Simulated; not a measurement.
Density of states of TlBi2 (P6/mmm, a = 5.765 Å, b = 5.765 Å, c = 3.395 Å, α = 90.00°, β = 90.00°, γ = 120.00°), in states per eV and primitive cell, averaged over bins of 0.4 eV. Level of theory: DFT PBE, scalar-relativistic, plane waves, PAW.

Settings: cutoff 420 eV, Γ-centred mesh 9×9×12 on the computed 3-atom cell, Gaussian smearing of 0.10 eV; no spin polarisation.

The cell is relaxed at this level. The states (both spins) are summed by tetrahedra on a 14×14×18 mesh at the self-consistent density. Energies are bin centres; the table starts no lower than −8 eV and ends at 6 eV, or lower where the solved bands end.

It is a metal at this level.

```csv
E − E_F (eV),total,Bi 6p,Tl 6p,Tl 6s,Bi 6s
-7.45,0.30,0.09,0.01,0.19,0.01
-7.05,0.82,0.18,0.05,0.54,0.04
-6.65,0.82,0.14,0.08,0.55,0.05
-6.25,0.82,0.10,0.09,0.57,0.05
-5.85,1.03,0.20,0.09,0.67,0.06
-5.45,0.88,0.21,0.06,0.57,0.03
-5.05,0.33,0.06,0.01,0.25,0.00
-4.65,0.01,0.00,0.00,0.00,0.00
-4.25,0.15,0.12,0.03,0.00,0.00
-3.85,0.82,0.63,0.15,0.03,0.01
-3.45,1.59,1.19,0.26,0.09,0.03
-3.05,2.38,1.80,0.36,0.14,0.06
-2.65,2.19,1.63,0.29,0.17,0.07
-2.25,2.19,1.70,0.22,0.16,0.08
-1.85,1.87,1.49,0.18,0.09,0.09
-1.45,1.80,1.33,0.23,0.12,0.10
-1.05,1.64,1.19,0.23,0.11,0.09
-0.65,1.35,0.98,0.22,0.06,0.07
-0.25,1.33,0.88,0.31,0.04,0.07
0.15,1.74,1.14,0.40,0.06,0.09
0.55,1.95,1.34,0.38,0.08,0.08
0.95,1.73,1.23,0.30,0.08,0.06
1.35,1.74,1.19,0.39,0.04,0.04
```

The columns after the total are the main Löwdin projections on the occupied valence shells of the potentials; 1 other is left out. The rest of the total lies in those, in shells that are empty in the free atom, which aren't projected, and between the atoms.

Spin-orbit coupling is left out, which matters for the bands of heavy elements.

Whether TlBi2 exists in this form wasn't checked.

Time and hardware: 3 timed runs behind this (inputs of 2 to 3 atoms) needed 9.3 to 48 s of wall time each, on one thread (processor not recorded). Of these: PBE single point, 48 s. The program was a development build.
